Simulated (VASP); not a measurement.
A run of VASP 6.6.1:

POSCAR

```
ErS
1.0
    0.0000000000      2.7210000000      2.7210000000
    2.7210000000      0.0000000000      2.7210000000
    2.7210000000      2.7210000000      0.0000000000
Er S
1 1
Direct
    0.0000000000      0.0000000000      0.0000000000
    0.5000000000      0.5000000000      0.5000000000
```

The input INCAR.step1:

```
SYSTEM = ErS
ALGO = Normal
EDIFF = 1E-7
ENCUT = 520
GGA = RP
ISIF = 2
ISMEAR = -1
ISPIN = 2
LASPH = .TRUE.
LCHARG = .TRUE.
LMAXMIX = 6
LORBIT = 11
LREAL = .FALSE.
LWAVE = .FALSE.
MAGMOM = 3 0
NELM = 100
PREC = Accurate
SIGMA = 0.05
```

Contents of KPOINTS.step1:

```
k-points
0
G
  6 6 6
  0 0 0
```

File INCAR.step2:

```
SYSTEM = ErS
ALGO = Normal
EDIFF = 1E-7
ENCUT = 520
GGA = RP
ICHARG = 11
ISIF = 2
ISMEAR = 0
ISPIN = 2
LASPH = .TRUE.
LCHARG = .FALSE.
LMAXMIX = 6
LORBIT = 11
LREAL = .FALSE.
LWAVE = .FALSE.
MAGMOM = 3 0
NELM = 100
PREC = Accurate
SIGMA = 0.05
```

The input KPOINTS.step2:

```
path GXWKGLUWLK,UX
20
line-mode
reciprocal
 0.0000000000  0.0000000000  0.0000000000  G
 0.5000000000  0.0000000000  0.5000000000  X

 0.5000000000  0.0000000000  0.5000000000  X
 0.5000000000  0.2500000000  0.7500000000  W

 0.5000000000  0.2500000000  0.7500000000  W
 0.3750000000  0.3750000000  0.7500000000  K

 0.3750000000  0.3750000000  0.7500000000  K
 0.0000000000  0.0000000000  0.0000000000  G

 0.0000000000  0.0000000000  0.0000000000  G
 0.5000000000  0.5000000000  0.5000000000  L

 0.5000000000  0.5000000000  0.5000000000  L
 0.6250000000  0.2500000000  0.6250000000  U

 0.6250000000  0.2500000000  0.6250000000  U
 0.5000000000  0.2500000000  0.7500000000  W

 0.5000000000  0.2500000000  0.7500000000  W
 0.5000000000  0.5000000000  0.5000000000  L

 0.5000000000  0.5000000000  0.5000000000  L
 0.3750000000  0.3750000000  0.7500000000  K

 0.6250000000  0.2500000000  0.6250000000  U
 0.5000000000  0.0000000000  0.5000000000  X
```

Potentials or basis: VASP PAW PBE potentials, release 64 (Er, S).

The run is started by

```bash
$ cat potpaw_PBE.64/Er/POTCAR potpaw_PBE.64/S/POTCAR > POTCAR
$ cp INCAR.step1 INCAR
$ cp KPOINTS.step1 KPOINTS
$ mpirun -np 1 vasp_std > vasp.out
$ cp INCAR.step2 INCAR
$ cp KPOINTS.step2 KPOINTS
$ mpirun -np 1 vasp_std > vasp.out
```

Hardware: 1 thread of Intel(R) Xeon(R) Platinum 8259CL CPU @ 2.50GHz (Skylake/Cascade Lake), on a shared host.

Estimate the wall time of this run.

Run time: 6.7 min on 1 thread of Intel(R) Xeon(R) Platinum 8259CL CPU @ 2.50GHz (Skylake/Cascade Lake), on a shared host, peak memory 0.4 GiB. Counts: scf iterations 12, k points 200.
